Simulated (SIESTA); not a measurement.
# GaAs under changes of volume

One of the cells (22.742 Å³/atom); the others are scaled copies at fixed shape and fractional positions:

```
As Ga
1.0
     3.99359    0.00000    0.00000
    -1.99680    3.45855    0.00000
     0.00000    0.00000    6.58611
As Ga
2 2
Direct
  0.66667 0.33333 0.87402
  0.33333 0.66667 0.37402
  0.66667 0.33333 0.49998
  0.33333 0.66667 0.99998
```

Measurements of this composition are mostly on another form, of space group No. 216.

- Program: SIESTA 5.4.2
- Functional: LDA
- Potentials or basis: PseudoDojo 0.4 standard (LDA files)
- Basis: DZP (energy shift 0.003 Ry; two zetas on semicore shells)
- Grid cutoff: 800 Ry
- Energy shift: 0.003 Ry
- k mesh: 8 × 8 × 4
- Occupations: fermi-dirac, width 0.05 eV
- Spin: no spin polarisation

```tsv
volume (Å³/atom)	energy over the lowest point (meV/atom)	pressure (GPa)	gap on the mesh (eV)	largest force (eV/Å)
21.377	7.61	3.1	0.76	0.050
21.832	1.40	1.3	0.63	0.045
22.287	0.00	-0.3	0.46	0.038
22.742	2.94	-1.7	0.31	0.032
23.197	9.74	-3.0	0.16	0.026
23.652	19.87	-4.1	none	0.022
24.106	?	?	?	?
```

**Question.** What does the run at 24.106 Å³/atom give?

**Answer.** Energy over the lowest point 32.93 meV/atom; pressure -5.1 GPa; gap on the mesh none; largest force 0.017 eV/Å.

Worked out: A Birch-Murnaghan fit of order 3 (a polynomial in V^(-2/3)) to the other rows has its minimum at 22.20 Å³/atom with B0 = V·E''(V) = 76 GPa and B' = 4.9 at fixed shape and positions, which overstates the stiffness. It gives 33.01 meV/atom at 24.106 Å³/atom, against the run's 32.93, and -dE/dV = -5.1 GPa, against -5.1.

Energies are extrapolated to zero smearing.

Caveats: the basis of atomic orbitals isn't converged, which shifts pressures, moduli and gaps.

A mesh can miss the band edges. Spin-orbit coupling on As, Ga is left out.

A gap of «none» marks a metal or a gap under the smearing width.

Cost: 7 timed runs behind this (LDA single point; inputs of 4 atoms) needed 5.2 to 6.9 min of wall time each (median 6.7 min), on one thread of Intel Xeon at 2.5 GHz (Skylake/Cascade Lake). Launch command of the longest: `siesta < GaAs.fdf > GaAs.out 2>&1`. The hosts were shared with other jobs.
